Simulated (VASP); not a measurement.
Set up this calculation in VASP 6.6.1, as the native input.

- Task: relaxation of cell and atoms
- Functional: PBE
- Potentials or basis: VASP PAW PBE potentials, release 64 (Cu, O)
- Cutoff: 580 eV
- k mesh: 6 × 6 × 6
- Occupations: fermi-dirac, width 0.05 eV
- Spin: no spin polarisation
- Further INCAR settings: ALGO = Fast; EDIFF = 1e-07; IBRION = 2; EDIFFG = -0.01; NSW = 60; ISIF = 3

The structure of Cu2O (Cuprite) lies in POSCAR:

```
Cu2O
1.0
    4.2600000000      0.0000000000      0.0000000000
    0.0000000000      4.2600000000      0.0000000000
    0.0000000000      0.0000000000      4.2600000000
Cu O
4 2
Direct
    0.7500000000      0.2500000000      0.7500000000
    0.7500000000      0.7500000000      0.2500000000
    0.2500000000      0.7500000000      0.7500000000
    0.2500000000      0.2500000000      0.2500000000
    0.5000000000      0.5000000000      0.5000000000
    0.0000000000      0.0000000000      0.0000000000
```

The input as run:

INCAR

```
SYSTEM = Cu2O
ALGO = Fast ; EDIFF = 1E-7
EDIFFG = -0.01 ; ENCUT = 580
GGA = PE ; IBRION = 2
ISIF = 3 ; ISMEAR = -1
LASPH = .True. ; LCHARG = .False.
LREAL = .False. ; LWAVE = .False.
NELM = 100 ; NSW = 60
PREC = Accurate ; SIGMA = 0.05
```

KPOINTS

```
k-points
0
Gamma
  6 6 6
  0 0 0
```

Potentials or basis: VASP PAW PBE potentials, release 64 (Cu, O).

Command:

```console
$ cat potpaw_PBE.64/Cu/POTCAR potpaw_PBE.64/O/POTCAR > POTCAR
$ mpirun -np 1 vasp_std > vasp.out
```

Results of the run:

The relaxed volume is 13.33 Å³/atom, the relaxed cell is a = 4.308 Å, b = 4.308 Å, c = 4.308 Å, α = 90.00°, β = 90.00°, γ = 90.00° and the space group after relaxing (to 0.05 Å) is Pn-3m (No. 224). The energy gained by relaxing is 5.4 meV/atom, the ionic steps are 3 and the pressure after relaxing is 0.0 GPa. The band gap on the k mesh is 0.47 eV, direct.

Wall time 81 s on 1 thread of Intel(R) Xeon(R) 6975P-C (Granite Rapids), with other jobs on the host, peak memory 0.22 GiB.
